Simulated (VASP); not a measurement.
The system is CaNi2.

```
Ni Ca
1.0
     0.00000    3.56266    3.56266
     3.56266    0.00000    3.56266
     3.56266    3.56266    0.00000
Ni Ca
4 2
Direct
  0.12500 0.12500 0.62500
  0.12500 0.62500 0.12500
  0.62500 0.12500 0.12500
  0.12500 0.12500 0.12500
  0.75000 0.75000 0.75000
  0.50000 0.50000 0.50000
```

The cell is a database's computed one.

- Program: VASP 6.6.1
- Task: relaxation of cell and atoms
- Functional: PW91
- Potentials or basis: VASP PAW PBE potentials, release 64 (Ni, Ca_sv)
- Cutoff: 600 eV
- k mesh: 7 × 7 × 7
- Occupations: fermi-dirac, width 0.05 eV
- Spin: collinear spin, ferromagnetic start
- Starting moments: [1.0, 1.0, 1.0, 1.0, 0.0, 0.0] μB

At the start: pressure 2.9 GPa; volume 15.07 Å³/atom.

How do energy, volume and symmetry change on relaxing?

Over 3 steps the energy falls by 4.1 meV/atom and the volume is 15.53 Å³/atom (+3.1 %); space group Fd-3m (No. 227, to 0.05 Å); moment 0.00 μB per cell.

The path:
| step | energy change (eV) | largest force (eV/Å) | pressure (GPa) | volume (Å³) |
| --- | --- | --- | --- | --- |
| 1 | 0.0000 | 0.0000 | 2.94 | 90.44 |
| 2 | -0.0223 | 0.0000 | -0.85 | 94.11 |
| 3 | -0.0247 | 0.0000 | -0.07 | 93.21 |

Final structure:
```xyz
6
Lattice="0.0000 3.5986 3.5986 3.5986 0.0000 3.5986 3.5986 3.5986 0.0000" Properties=species:S:1:pos:R:3 pbc="T T T"
Ni    2.6990    2.6990    0.8997
Ni    2.6990    0.8997    2.6990
Ni    0.8997    2.6990    2.6990
Ni    0.8997    0.8997    0.8997
Ca    5.3979    5.3979    5.3979
Ca    3.5986    3.5986    3.5986
```

Caveat: the PAW data sets were made with another functional, which shifts forces and pressure a little.

The PW91 cell relaxation behind this (6 atoms in its input) took 14 min of wall time on one MPI rank of AMD EPYC 9R45 (Zen 5). The command was `mpirun -np 1 vasp_std > vasp.out`. The host was shared with other jobs.
